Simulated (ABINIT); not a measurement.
Runs of ABINIT 10.8.3 (patched build) on SmSb. Symmetry: Fm-3m, No. 225, cubic system. The conventional cell has a = 6.268 Å, b = 6.268 Å, c = 6.268 Å, α = 90.00°, β = 90.00°, γ = 90.00°. Sm (site symmetry m-3m) has 6 Sb at 3.13 Å as nearest neighbours. Sb (site symmetry m-3m) is surrounded by 6 Sm at 3.13 Å. 

| task | level | potentials or basis | cell | cell freedom (optcell) | optimiser (ionmov) | cutoff smearing ecutsm (Ha) | force stop (Ha/bohr) | gap on the mesh (eV) | pressure (GPa) | moment (μB) | relaxed volume (Å³/atom) |
| --- | --- | --- | --- | --- | --- | --- | --- | --- | --- | --- | --- |
| relaxation of cell and atoms | PBEsol | JTH PAW PBE v2.0 | relaxed | 2 | 2 | 0.5 | 2e-05 | none | 0.0 | 5.37 | 31.23 |
| single point | LDA | JTH PAW LDA v2.0 | cell relaxed | - | - | - | - | none | -0.1 | 5.39 | - |
| single point | PBEsol | JTH PAW PBE v2.0 | cell relaxed | - | - | - | - | none | -0.1 | 5.36 | - |
| relaxation of cell and atoms | LDA | JTH PAW LDA v2.0 | relaxed | 2 | 2 | 0.5 | 2e-05 | none | 0.0 | 5.39 | (a) |

Alike in all rows: spin collinear, ferromagnetic start; k mesh 5 × 5 × 5; cutoff (eV) 544; smearing fermi-dirac 0.05 eV.

Problem. Estimate the missing entries.

Solution. (a) 30.14.

Caveats: the magnetic or orbital state may not be the lowest; spin-orbit coupling is left out, which moves the levels of the heavy elements; without U or exact exchange the f levels are misplaced, which can close gaps and shift moments and volumes; the PAW data sets were made with another functional, which shifts forces and pressure a little (some runs).

A k mesh can miss the band edges, and the runs leave out spin-orbit coupling on Sb, Sm.

A gap of «none» marks a metal or a gap under the smearing width.

Wall time of the runs with 2 atoms in the input: PBEsol single point, 39 s on 4 MPI ranks; LDA single point, 92 s on one thread; PBEsol cell relaxation, 2.1 min on 4 MPI ranks; LDA cell relaxation, 4.7 min on one thread. They ran on Intel Xeon 6975P-C (Granite Rapids) or Intel Xeon Platinum 8488C (Sapphire Rapids). Launch command of the longest: `abinit run.abi > log 2>&1`. This isn't a like-for-like benchmark. The hosts were shared with other jobs, which can slow a run.
